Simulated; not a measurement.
TiPd under changes of volume

One of the cells (16.079 Å³/atom); the others are scaled copies at fixed shape and fractional positions:

```
Pd Ti
1.0
     3.18000    0.00000    0.00000
     0.00000    3.18000    0.00000
     0.00000    0.00000    3.18000
Pd Ti
1 1
Direct
  0.00000 0.00000 0.00000
  0.50000 0.50000 0.50000
```

```yaml
Program: an electronic-structure code
Functional: r2SCAN
Potentials_or_basis: all-electron LAPW, scalar-relativistic
Cutoff: 253 eV (chosen from the basis error)
Basis_error_allowed: 0.001 eV/atom
k_mesh: 8 × 8 × 8
Occupations: fermi-dirac, width 0.05 eV
Spin: no spin polarisation
```

```csv
volume (Å³/atom),energy over the lowest point (meV/atom),pressure (GPa)
15.114,12.91,7.1
15.436,2.69,3.2
15.757,0.00,-0.4
16.079,?,?
16.400,14.06,-6.4
16.722,29.44,-8.9
17.043,49.59,-11.1
```

**Question.** What does the run at 16.079 Å³/atom give?

**Answer.** Energy over the lowest point 4.03 meV/atom; pressure -3.5 GPa.

Worked out: A Birch-Murnaghan fit of order 3 (a polynomial in V^(-2/3)) to the other rows has its minimum at 15.72 Å³/atom with B0 = V·E''(V) = 166 GPa and B' = 4.5. It gives 4.04 meV/atom at 16.079 Å³/atom, against the run's 4.03, and -dE/dV = -3.6 GPa, against -3.5.

Energies are extrapolated to zero smearing.

Time and hardware: 7 timed runs behind this (r2SCAN single point; inputs of 2 atoms) took 15 s of wall time each, on one thread of Arm Neoverse V1. Launch command: `dft run input.yaml --threads 1 --pin off --max-ram 3072MiB --backend cpu --events-out ev --progress --plain --runs-dir out`. The hosts were shared, and the program was a development build.
